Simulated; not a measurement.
Field gradients at the nuclei in BAsO₄

The cell is a COD entry, ions relaxed with PBE at fixed cell.

Space group I-4 (No. 82); a = 4.4580, c = 6.7960 Å.

| site | Wyckoff | site symmetry | x | y | z |
| --- | --- | --- | --- | --- | --- |
| B | 2c | -4.. | 0.0000 | 0.5000 | 0.2500 |
| As | 2a | -4.. | 0.0000 | 0.0000 | 0.0000 |
| O | 8g | 1 | 0.1676 | 0.2781 | 0.1329 |

One atom of each set is listed; the run and its k-mesh use a cell of 6 atoms with edges of 4.64, 4.64, 4.64 Å.

All values are calculated (DFT, PBE, plane waves and PAW, scalar-relativistic, 420 eV cutoff, Γ-centred 6×6×6 k-points, Fermi–Dirac smearing 0.02 eV), not measured.

Conventions: |V_zz| ≥ |V_yy| ≥ |V_xx|, η = (V_xx − V_yy)/V_zz, C_Q = eQV_zz/h.

11B: I = 3/2, Q = 40.59 mb; 75As: I = 3/2, Q = 311.0 mb; ¹⁷O: I = 5/2, Q = -25.58 mb. Q values from Pyykkö, Mol. Phys. 116, 1328 (2018).

**Question.** Give the quadrupolar parameters of the distinct sites.

**Answer.** 

| site | atoms | first shell | V_zz (10²¹ V/m²) | η | C_Q (MHz) |
| --- | --- | --- | --- | --- | --- |
| B | 1 | 4 O at 1.47 Å | -0.010 | 0.00 | -0.010 |
| As | 1 | 4 O at 1.71 Å | -0.43 | 0.00 | -3.21 |
| O | 4 | 1 B at 1.47 Å, 1 As at 1.71 Å, angle 124° | 14.58 | 0.51 | -9.02 |

An axis of threefold or higher order runs through B and As, so V_zz lies along it and η is zero.

The relaxation (5 steps) took 13 s of wall time (13 s of CPU time) and 0.47 GiB at its peak, on 1 thread of Intel Xeon 6975P-C (Granite Rapids) (x86_64; 16 cores open to the job, memory cap 3.0 GiB, no GPU), a shared host with a load of 0.2 a core.
